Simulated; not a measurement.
HfS₂: a vibration from a frozen displacement

Method: DFT PBE+D3(BJ), scalar-relativistic, plane waves, PAW. The runs took a 420 eV cutoff, a Γ-centred 6×6×6 mesh and Gaussian smearing (0.05 eV). Spin–orbit coupling is left out, which matters for the heavy elements here. No spin polarisation. Energies are free energies at this smearing, counted from the undisturbed cell; pressure is positive in compression.

The undisturbed cell (relaxed at this level):

```xyz
12
Lattice="-3.6059 0.0000 5.7704 -3.6059 0.0000 -5.7704 3.6059 -6.2455 0.0000" Properties=species:S:1:pos:R:3 pbc="T T T"
Hf   -1.8029   -3.1228    0.0000
Hf   -3.6059    0.0000    0.0000
Hf    1.8029   -3.1228    0.0000
Hf    0.0000    0.0000    0.0000
S    -3.6059   -2.0818   -1.4564
S    -1.8029   -5.2046   -1.4564
S     0.0000   -2.0818   -1.4564
S     1.8029   -5.2046   -1.4564
S    -1.8029   -1.0409    1.4564
S     0.0000   -4.1637    1.4564
S    -5.4088   -1.0409    1.4564
S    -3.6059   -4.1637    1.4564
```

Atom 1 (Hf) is moved by x along the Cartesian unit vector (-0.710, 0.410, -0.573); the cell and all other atoms stay fixed. The cell's volume is 259.90 Å³; the moved atoms weigh 178.490 u together and the others 791.950 u. Some rows repeat others by symmetry and weren't run.

```
  x (Å)  ΔE (meV/cell) total force on the moved atoms along the move (eV/Å) pressure (GPa)
-0.1000          52.77                                                1.0796          0.0851
-0.0833          36.36                                                0.8870          0.0547
-0.0667          23.18                                                0.7022          0.0302
-0.0333           5.73                                                0.3451         -0.0024
 0.0000           0.00                                                0.0000         -0.0132
 0.0333           5.73                                               -0.3451         -0.0024
 0.0667          23.18                                               -0.7022          0.0302
 0.0833          36.36                                               -0.8870          0.0547
 0.1000          52.77                                               -1.0796          0.0851
```

**Question.** What frequency belongs to this motion?

**Answer.** The force constant is k = −dF/dx = 10.364 eV/Å², from the parabola through x = -0.0333, 0 and 0.0333. In every cell the moved atoms swing against the rest, so the mass is μ = m₁m₂/(m₁ + m₂) = 145.661 u, and ν̃ = 521.5 cm⁻¹ × √(|k|/μ) = 139 cm⁻¹. The pattern needn't be a normal mode: ν̃² is then a weighted mean of the squared nonzero frequencies at the zone centre of this cell, taken without macroscopic field, so it lies between the lowest and the highest of them.

**Question.** How far does the harmonic law reach?

**Answer.** At x = -0.100 Å, kx²/2 = 51.82 meV against the computed 52.77 meV (+1.8 %): the well is still close to harmonic there.

**Question.** The pressure changes with x². What does that say about the frequency under compression?

**Answer.** With E = k(V)x²/2, k ∝ V^(−2γ) and x scaling with the cell as V^(1/3), P − P0 = −∂E/∂V = (2γ − 2/3) ΔE/V. At x = 0.0667 Å, V(P − P0) = 259.90 × 0.04339 / 160.2 eV = 70.38 meV and ΔE = 23.18 meV, so γ = 1/3 + V(P − P0)/(2ΔE) = 1.85. This is the Grüneisen parameter of the motion under uniform scaling of the cell: shrinking the cell evenly by 1 % in volume raises the frequency by about 1.85 %.

Cost: 5 runs of about 4.8 core-minutes in all, on AMD EPYC 9R45 (Zen 5) (shared hosts).

The displacement points along one Hf–S bond, shortening it while lengthening the one opposite. The restoring force comes mainly from these strong polar-covalent bonds, and the heavy metal keeps the frequency at a modest 139 cm⁻¹. Because Hf sits at an inversion centre, the cubic anharmonicity of the two bonds cancels in the energy. What remains is a slight even-order hardening, seen as a force that grows a little faster than the displacement. The pressure doesn't benefit from this cancellation: the shortened bond gains more repulsion than the lengthened one loses, which probably accounts for most of the outward push and the positive Grüneisen parameter.

The frequency shouldn't be assigned to the Raman lines of the 1T crystal, since Hf stands still in those zone-centre modes by symmetry. Nor does 1.85 carry over directly to hydrostatic compression: a layered crystal yields first across its van der Waals gap, so the Hf–S bonds would shorten less than under even scaling, and this motion would probably stiffen less for the same volume change.
